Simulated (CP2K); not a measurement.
# CsAu (Pm-3m) in CP2K: notebook

The runs below take CsAu through single point, with RPBE, SCAN+D3(BJ), GFN1-xTB.

Everything below comes from runs of CP2K 2026.2. Logs are shortened: lines on timing, memory, paths and dates and some standing lists are left out, and cuts for length are marked.

### Step 1. The crystal as given

It takes space group Pm-3m (No. 221, cubic). The conventional cell has a = 4.258 Å, b = 4.258 Å, c = 4.258 Å, α = 90.00°, β = 90.00°, γ = 90.00°. Au (site symmetry m-3m) has 8 Cs at 3.69 Å as nearest neighbours. Cs (site symmetry m-3m) has 8 Au at 3.69 Å as nearest neighbours.

### Step 2. Single point, RPBE

csau_scf.inp

```
&GLOBAL
  PROJECT csau_scf
  RUN_TYPE ENERGY_FORCE
  PRINT_LEVEL LOW
&END GLOBAL
&FORCE_EVAL
  METHOD QS
  STRESS_TENSOR ANALYTICAL
  &DFT
    BASIS_SET_FILE_NAME BASIS_MOLOPT
    POTENTIAL_FILE_NAME GTH_POTENTIALS
    &MGRID
      CUTOFF 450
      REL_CUTOFF 60
      NGRIDS 5
    &END MGRID
    &QS
      METHOD GPW
      EPS_DEFAULT 1.0E-9
    &END QS
    &KPOINTS
      SCHEME MONKHORST-PACK 5 5 5
      GAMMA_CENTERED T
      SYMMETRY T
      SYMMETRY_BACKEND SPGLIB
    &END KPOINTS
    &SCF
      SCF_GUESS ATOMIC
      EPS_SCF 1.0E-6
      MAX_SCF 100
      ADDED_MOS 13
      CHOLESKY OFF
      EPS_EIGVAL 1.0E-7
      &DIAGONALIZATION ON
        ALGORITHM STANDARD
      &END DIAGONALIZATION
      &MIXING ON
        METHOD BROYDEN_MIXING
        ALPHA 0.4
        BETA 1.5
        NBUFFER 8
      &END MIXING
      &SMEAR ON
        METHOD FERMI_DIRAC
        ELECTRONIC_TEMPERATURE 116.05
      &END SMEAR
    &END SCF
    &XC
      &XC_FUNCTIONAL
        &GGA_X_RPBE
        &END GGA_X_RPBE
        &GGA_C_PBE
        &END GGA_C_PBE
      &END XC_FUNCTIONAL
    &END XC
    &PRINT
      &KPOINTS ON
      &END KPOINTS
      &MULLIKEN ON
      &END MULLIKEN
      &MO ON
        ENERGIES T
        OCCUPATION_NUMBERS T
        &EACH
          QS_SCF 0
        &END EACH
        ADD_LAST NUMERIC
      &END MO
    &END PRINT
  &END DFT
  &SUBSYS
    &CELL
      ABC 4.2580000000 4.2580000000 4.2580000000
      ALPHA_BETA_GAMMA 90.0000000000 90.0000000000 90.0000000000
      PERIODIC XYZ
    &END CELL
    &COORD
      Au  0.0000000000 0.0000000000 0.0000000000
      Cs  2.1290000000 2.1290000000 2.1290000000
    &END COORD
    &KIND Au
      BASIS_SET DZVP-MOLOPT-SR-GTH-q11
      POTENTIAL GTH-PBE-q11
    &END KIND
    &KIND Cs
      BASIS_SET DZVP-MOLOPT-SR-GTH-q9
      POTENTIAL GTH-PBE-q9
    &END KIND
    &PRINT
      &ATOMIC_COORDINATES ON
      &END ATOMIC_COORDINATES
      &CELL ON
      &END CELL
    &END PRINT
  &END SUBSYS
  &PRINT
    &FORCES ON
    &END FORCES
    &STRESS_TENSOR ON
    &END STRESS_TENSOR
  &END PRINT
&END FORCE_EVAL
```

Potentials or basis: GTH_POTENTIALS Au GTH-PBE-q11, Cs GTH-PBE-q9; DZVP-MOLOPT-SR-GTH basis.

Started as:

```
> OMP_NUM_THREADS=1 cp2k.psmp -i csau_scf.inp -o csau_scf.out
```

csau_scf.out:

```text

 CP2K| version string:                                       CP2K version 2026.2
 CP2K| Input file name                                              csau_scf.inp

 GLOBAL| Force Environment number                                              1
 GLOBAL| Basis set file name                                        BASIS_MOLOPT
 GLOBAL| Potential file name                                      GTH_POTENTIALS
 GLOBAL| MM Potential file name                                     MM_POTENTIAL
 GLOBAL| Coordinate file name                                      __STD_INPUT__
 GLOBAL| Method name                                                        CP2K
 GLOBAL| Project name                                                   csau_scf
 GLOBAL| Run type                                                   ENERGY_FORCE
 GLOBAL| FFT library                                                       FFTW3
[... 8 lines left out ...]
 GLOBAL| CPU model name                                                  UNKNOWN

 CELL| Volume [angstrom^3]:                                            77.199942
 CELL| Vector a [angstrom]:       4.258     0.000     0.000   |a| =     4.258000
 CELL| Vector b [angstrom]:       0.000     4.258     0.000   |b| =     4.258000
 CELL| Vector c [angstrom]:       0.000     0.000     4.258   |c| =     4.258000
 CELL| Angle (b,c), alpha [degree]:                                    90.000000
 CELL| Angle (a,c), beta  [degree]:                                    90.000000
 CELL| Angle (a,b), gamma [degree]:                                    90.000000
 CELL| Numerically orthorhombic:                                             YES
 CELL| Periodicity                                                           XYZ

 CELL_REF| Volume [angstrom^3]:                                        77.199942
 CELL_REF| Vector a [angstrom     4.258     0.000     0.000   |a| =     4.258000
 CELL_REF| Vector b [angstrom     0.000     4.258     0.000   |b| =     4.258000
 CELL_REF| Vector c [angstrom     0.000     0.000     4.258   |c| =     4.258000
 CELL_REF| Angle (b,c), alpha [degree]:                                90.000000
 CELL_REF| Angle (a,c), beta  [degree]:                                90.000000
 CELL_REF| Angle (a,b), gamma [degree]:                                90.000000
 CELL_REF| Numerically orthorhombic:                                         YES
 CELL_REF| Periodicity                                                       XYZ

[... 9 lines left out ...]

  Total number of            - Atomic kinds:                                   2
                             - Atoms:                                          2
                             - Shell sets:                                     2
                             - Shells:                                        13
                             - Primitive Cartesian functions:                 11
                             - Cartesian basis functions:                     45
                             - Spherical basis functions:                     39

  Maximum angular momentum of- Orbital basis functions:                        3
                             - Local part of the GTH pseudopotential:          2
                             - Non-local part of the GTH pseudopotential:      4

 MODULE QUICKSTEP: ATOMIC COORDINATES IN ANGSTROM

   Atom Kind Element         X             Y             Z       Z(eff)     Mass
      1    1 Au   79      0.000000      0.000000      0.000000  11.0000 196.9666
      2    2 Cs   55      2.129000      2.129000      2.129000   9.0000 132.9055

 SCF PARAMETERS         Density guess:                                    ATOMIC
                        --------------------------------------------------------
                        max_scf:                                             100
[... 7 lines left out ...]
                        --------------------------------------------------------
                        level_shift [a.u.]:                             0.000000
[... 26 lines left out ...]
    13 Broy./Diag. 0.40E+00    1.0     0.00001409       -53.4557349515  1.41E-06
    14 Broy./Diag. 0.40E+00    1.0     0.00000099       -53.4557341315  8.20E-07

  *** SCF run converged in    14 steps ***

  Electronic density on regular grids:        -20.0000000000        0.0000000000
  Core density on regular grids:               19.9999999697       -0.0000000303
  Total charge density on r-space grids:       -0.0000000302
  Total charge density g-space grids:          -0.0000000302

  Overlap energy of the core charge distribution:               0.00000000000000
  Self energy of the core charge distribution:               -100.16755741801268
  Core Hamiltonian energy:                                     26.77986764730298
  Hartree energy:                                              28.44030030109085
  Exchange-correlation energy:                                 -8.50834466185615
  Electronic entropic energy:                                  -0.00000000000000
  Fermi energy:                                                 0.17094315838918

  Total energy:                                               -53.45573413147499
  Total energy (extrapolated to T->0):                        -53.45573413147499

 MO| EIGENVALUES AND OCCUPATION NUMBERS FOR K POINT 1
 MO|
 MO|  Index      Eigenvalue [a.u.]        Eigenvalue [eV]             Occupation
 MO|      1              -0.635639             -17.296606               2.000000
 MO|      2              -0.164563              -4.477976               2.000000
 MO|      3              -0.164450              -4.474903               2.000000
 MO|      4              -0.164450              -4.474903               2.000000
 MO|      5               0.072307               1.967579               2.000000
 MO|      6               0.075766               2.061685               2.000000
[... 15 lines left out ...]
 MO|     22               0.799569              21.757380               0.000000
 MO|     23               0.944824              25.709961               0.000000
 MO| Sum:                                                              20.000000
 MO| E(Fermi):            0.170943 a.u.          4.651600 eV
 MO| Band gap:            0.097461 a.u.          2.652036 eV
[... 247 lines left out ...]
 MO|      4              -0.147526              -4.014379               2.000000
 MO|      5               0.046548               1.266649               2.000000
 MO|      6               0.061489               1.673196               2.000000
[... 15 lines left out ...]
 MO|     22               0.982440              26.733563               0.000000
 MO|     23               0.982440              26.733563               0.000000
 MO| Sum:                                                              20.000000
 MO| E(Fermi):            0.170943 a.u.          4.651600 eV
 MO| Band gap:            0.237095 a.u.          6.451685 eV

 !-----------------------------------------------------------------------------!
                     Mulliken Population Analysis

 #  Atom  Element  Kind  Atomic population                           Net charge
       1     Au       1         11.672974                             -0.672974
       2     Cs       2          8.327026                              0.672974
 # Total charge                             20.000000                 -0.000000

 !-----------------------------------------------------------------------------!

 ENERGY| Total FORCE_EVAL ( QS ) energy [hartree]            -53.455732123441479

 FORCES| Atomic forces [hartree/bohr]
 FORCES|   Atom     x               y               z               |f|
 FORCES|      1 -1.77508679E-10 -1.77541413E-10 -1.77481862E-10   3.07457470E-10
 FORCES|      2  7.62307535E-11  7.62620781E-11  7.61990052E-11   1.32035301E-10
 FORCES| Sum    -1.01277925E-10 -1.01279335E-10 -1.01282856E-10
 FORCES| Total atomic force                                       1.75422173E-10

 STRESS| Analytical stress tensor [bar]
 STRESS|                        x                   y                   z
 STRESS|      x        2.92752787579E+04   1.50353686180E-05   1.63870014208E-05
 STRESS|      y        1.50353686180E-05   2.92752765025E+04   1.37574351414E-05
 STRESS|      z        1.63870014208E-05   1.37574351414E-05   2.92752261059E+04
 STRESS| 1/3 Trace                                             2.92752604554E+04
 STRESS| Determinant                                           2.50900948287E+13

 STRESS| Eigenvectors and eigenvalues of the analytical stress tensor [bar]
 STRESS|                        1                   2                   3
 STRESS| Eigenvalues   2.92752261059E+04   2.92752765024E+04   2.92752787580E+04
 STRESS|      x          -0.000311154299     -0.006665939711      0.999977733967
 STRESS|      y          -0.000272890670      0.999977745707      0.006665854876
 STRESS|      z           0.999999914357      0.000270810484      0.000312966447
```

Wall time 17 s (1 thread of Arm Neoverse V1, shared host); peak memory 0.33 GiB.

What came out:

```
Free energy            : -1454.6044 eV
Pressure               : 2.9 GPa
Band gap on the k mesh : 2.22 eV, indirect (least direct gap 2.65 eV)
Mulliken charges       : Au -0.67; Cs +0.67 e
```

Levels at points of the mesh, in eV from the valence-band top:
```tsv
k point	band 6	band 7	band 8	band 9	band 10	band 11	band 12	band 13	band 14	band 15
(0.00, 0.00, 0.00)	-1.97	-1.97	-1.57	-1.57	-1.57	4.88	4.88	7.50	7.50	7.50
```

Caveat: Mulliken charges move with the basis; the potentials were made for another functional, which shifts forces and pressure; spin-orbit coupling is left out, which moves the levels of the heavy elements; an odd mesh through Γ misses points on the zone boundary, where band edges often lie; the basis of atomic orbitals isn't converged, which shifts pressures, moduli and gaps.

### Step 3. Single point, SCAN+D3(BJ)

csau_scf.inp

```
&GLOBAL
  PROJECT csau_scf
  RUN_TYPE ENERGY_FORCE
  PRINT_LEVEL LOW
&END GLOBAL
&FORCE_EVAL
  METHOD QS
  STRESS_TENSOR ANALYTICAL
  &DFT
    BASIS_SET_FILE_NAME BASIS_MOLOPT_UZH
    POTENTIAL_FILE_NAME POTENTIAL_UZH
    &MGRID
      CUTOFF 675
      REL_CUTOFF 60
      NGRIDS 4
    &END MGRID
    &QS
      METHOD GPW
      EPS_DEFAULT 1.0E-9
    &END QS
    &SCF
      SCF_GUESS ATOMIC
      EPS_SCF 1.0E-6
      MAX_SCF 100
      ADDED_MOS 68
      CHOLESKY RESTORE
      &DIAGONALIZATION ON
        ALGORITHM STANDARD
      &END DIAGONALIZATION
      &MIXING ON
        METHOD BROYDEN_MIXING
        ALPHA 0.4
        BETA 1.5
        NBUFFER 8
      &END MIXING
      &SMEAR ON
        METHOD FERMI_DIRAC
        ELECTRONIC_TEMPERATURE [K] 580.226
      &END SMEAR
    &END SCF
    &XC
      &XC_FUNCTIONAL
        &MGGA_X_SCAN
        &END MGGA_X_SCAN
        &MGGA_C_SCAN
        &END MGGA_C_SCAN
      &END XC_FUNCTIONAL
      &VDW_POTENTIAL
        POTENTIAL_TYPE PAIR_POTENTIAL
        &PAIR_POTENTIAL
          TYPE DFTD3(BJ)
          REFERENCE_FUNCTIONAL SCAN
          PARAMETER_FILE_NAME dftd3.dat
          R_CUTOFF 20
          D3_REFERENCE_CODE T
        &END PAIR_POTENTIAL
      &END VDW_POTENTIAL
    &END XC
    &PRINT
      &MULLIKEN ON
      &END MULLIKEN
      &MO ON
        ENERGIES T
        OCCUPATION_NUMBERS T
        &EACH
          QS_SCF 0
        &END EACH
        ADD_LAST NUMERIC
      &END MO
      &E_DENSITY_CUBE ON
        STRIDE 2
      &END E_DENSITY_CUBE
      &V_HARTREE_CUBE ON
        STRIDE 2
      &END V_HARTREE_CUBE
      &ELF_CUBE ON
        STRIDE 2
      &END ELF_CUBE
    &END PRINT
  &END DFT
  &SUBSYS
    &CELL
      ABC 4.2580000000 4.2580000000 4.2580000000
      ALPHA_BETA_GAMMA 90.0000000000 90.0000000000 90.0000000000
      PERIODIC XYZ
      MULTIPLE_UNIT_CELL 2 2 2
    &END CELL
    &COORD
      Au  0.0000000000 0.0000000000 0.0000000000
      Cs  2.1290000000 2.1290000000 2.1290000000
    &END COORD
    &TOPOLOGY
      MULTIPLE_UNIT_CELL 2 2 2
    &END TOPOLOGY
    &KIND Au
      BASIS_SET DZVP-MOLOPT-SCAN-GTH-q19
      POTENTIAL GTH-SCAN-q19
    &END KIND
    &KIND Cs
      BASIS_SET DZVP-MOLOPT-SCAN-GTH-q9
      POTENTIAL GTH-SCAN-q9
    &END KIND
    &PRINT
      &ATOMIC_COORDINATES ON
      &END ATOMIC_COORDINATES
      &CELL ON
      &END CELL
    &END PRINT
  &END SUBSYS
  &PRINT
    &FORCES ON
    &END FORCES
    &STRESS_TENSOR ON
    &END STRESS_TENSOR
  &END PRINT
&END FORCE_EVAL
```

Potentials or basis: POTENTIAL_UZH Au GTH-SCAN-q19, Cs GTH-SCAN-q9; DZVP-MOLOPT-SCAN-GTH basis.

Started as:

```
> OMP_NUM_THREADS=1 cp2k.psmp -i csau_scf.inp -o csau_scf.out
```

Wall time 5.5 min (1 thread of Arm Neoverse V1, shared host); peak memory 1.8 GiB.

The run converged. Its results:

- Free energy: -34003.6951 eV
- Pressure: 2.1 GPa
- Band gap on the k mesh: 1.53 eV
- Mulliken charges: Au -0.75; Cs +0.75 e

Caveat: a small supercell at the Gamma point samples the zone coarsely, so gaps, energies and pressures aren't converged; Mulliken charges move with the basis; spin-orbit coupling is left out, which moves the levels of the heavy elements; the basis of atomic orbitals isn't converged, which shifts pressures, moduli and gaps.

### Step 4. Single point, GFN1-xTB (volume scaled by 0.88)

csau_scf.inp

```
&GLOBAL
  PROJECT csau_scf
  RUN_TYPE ENERGY_FORCE
  PRINT_LEVEL LOW
&END GLOBAL
&FORCE_EVAL
  METHOD QS
  STRESS_TENSOR ANALYTICAL
  &DFT
    &QS
      METHOD XTB
      EPS_DEFAULT 1.0E-10
      &XTB
        GFN_TYPE 1
        DO_EWALD T
        CHECK_ATOMIC_CHARGES F
      &END XTB
    &END QS
    &KPOINTS
      SCHEME MONKHORST-PACK 7 7 7
      GAMMA_CENTERED T
      SYMMETRY T
      SYMMETRY_BACKEND SPGLIB
    &END KPOINTS
    &SCF
      SCF_GUESS ATOMIC
      EPS_SCF 1.0E-6
      MAX_SCF 100
      ADDED_MOS 6
      CHOLESKY OFF
      EPS_EIGVAL 1.0E-7
      &DIAGONALIZATION ON
        ALGORITHM STANDARD
      &END DIAGONALIZATION
      &MIXING ON
        METHOD BROYDEN_MIXING
        ALPHA 0.4
        BETA 1.5
        NBUFFER 8
      &END MIXING
      &SMEAR ON
        METHOD FERMI_DIRAC
        ELECTRONIC_TEMPERATURE [K] 300.557
      &END SMEAR
    &END SCF
    &PRINT
      &KPOINTS ON
      &END KPOINTS
      &MULLIKEN ON
      &END MULLIKEN
      &MO ON
        ENERGIES T
        OCCUPATION_NUMBERS T
        &EACH
          QS_SCF 0
        &END EACH
        ADD_LAST NUMERIC
      &END MO
      &LOWDIN ON
      &END LOWDIN
    &END PRINT
  &END DFT
  &SUBSYS
    &CELL
      CELL_FILE_NAME CsAu.cif
      CELL_FILE_FORMAT CIF
      PERIODIC XYZ
    &END CELL
    &TOPOLOGY
      COORD_FILE_NAME CsAu.cif
      COORD_FILE_FORMAT CIF
      USE_ELEMENT_AS_KIND T
    &END TOPOLOGY
    &KIND Au
    &END KIND
    &KIND Cs
    &END KIND
    &PRINT
      &ATOMIC_COORDINATES ON
      &END ATOMIC_COORDINATES
      &CELL ON
      &END CELL
    &END PRINT
  &END SUBSYS
  &PRINT
    &FORCES ON
    &END FORCES
    &STRESS_TENSOR ON
    &END STRESS_TENSOR
  &END PRINT
&END FORCE_EVAL
```

CsAu.cif

```cif
data_CsAu
_cell_length_a 4.08037315
_cell_length_b 4.08037315
_cell_length_c 4.08037315
_cell_angle_alpha 90.00000000
_cell_angle_beta 90.00000000
_cell_angle_gamma 90.00000000
_space_group_name_H-M_alt 'P1'
_space_group_name_Hall 'P 1'
_space_group_IT_number 1
loop_
_space_group_symop_operation_xyz
'x,y,z'
loop_
_atom_site_label
_atom_site_type_symbol
_atom_site_symmetry_multiplicity
_atom_site_Wyckoff_symbol
_atom_site_fract_x
_atom_site_fract_y
_atom_site_fract_z
_atom_site_occupancy
Au1 Au 1 a 0.0000000000 0.0000000000 0.0000000000 1
Cs1 Cs 1 a 0.5000000000 0.5000000000 0.5000000000 1
```

Potentials or basis: tight-binding parameters.

Started as:

```
> OMP_NUM_THREADS=1 cp2k.psmp -i csau_scf.inp -o csau_scf.out
```

It took 4.1 s on 1 thread of Arm Neoverse V1, shared host; peak memory 0.17 GiB.

The run converged. Its results:

```
Free energy            : -114.6684 eV
Pressure               : 3.7 GPa
Band gap on the k mesh : 0.45 eV, indirect (least direct gap 1.96 eV)
```

Levels at points of the mesh, in eV from the valence-band top:
| k point | band 4 | band 5 | band 6 | band 7 | band 8 | band 9 |
| --- | --- | --- | --- | --- | --- | --- |
| (0.00, 0.00, 0.00) | -2.90 | -2.90 | -2.90 | 6.90 | 7.52 | 7.52 |

Caveat: an odd mesh through Γ misses points on the zone boundary, where band edges often lie.

### Step 5. The runs side by side

| level | potentials or basis | cell | k mesh | smearing | SCF solver | quickstep method | EPS_DEFAULT | EPS_SCF | MAX_SCF | gap on the mesh (eV) | pressure (GPa) |
| --- | --- | --- | --- | --- | --- | --- | --- | --- | --- | --- | --- |
| RPBE | GTH_POTENTIALS Au GTH-PBE-q11, Cs GTH-PBE-q9; DZVP-MOLOPT-SR-GTH basis | as given | 5 × 5 × 5 | fermi-dirac 0.01 eV | diagonalisation with k points | GPW | 1.0E-9 | 1.0E-6 | 100 | 2.22 | 2.9 |
| SCAN+D3(BJ) | POTENTIAL_UZH Au GTH-SCAN-q19, Cs GTH-SCAN-q9; DZVP-MOLOPT-SCAN-GTH basis | as given | - | fermi-dirac 0.05 eV | diagonalisation at the Gamma point | GPW | 1.0E-9 | 1.0E-6 | 100 | 1.53 | 2.1 |
| GFN1-xTB | tight-binding parameters | volume scaled by 0.88 | 7 × 7 × 7 | fermi-dirac 0.0259 eV | - | - | - | - | - | 0.45 | 3.7 |

Alike in all rows: task single point; no spin polarisation.

Caveats: spin-orbit coupling is left out, which moves the levels of the heavy elements (some runs); an odd mesh through Γ misses points on the zone boundary, where band edges often lie (some runs); the basis of atomic orbitals isn't converged, which shifts pressures, moduli and gaps (some runs); the potentials were made for another functional, which shifts forces and pressure (some runs); a small supercell at the Gamma point samples the zone coarsely, so gaps, energies and pressures aren't converged (some runs).

Total energies depend on the potentials used, so only differences within one code and one set of settings carry meaning.
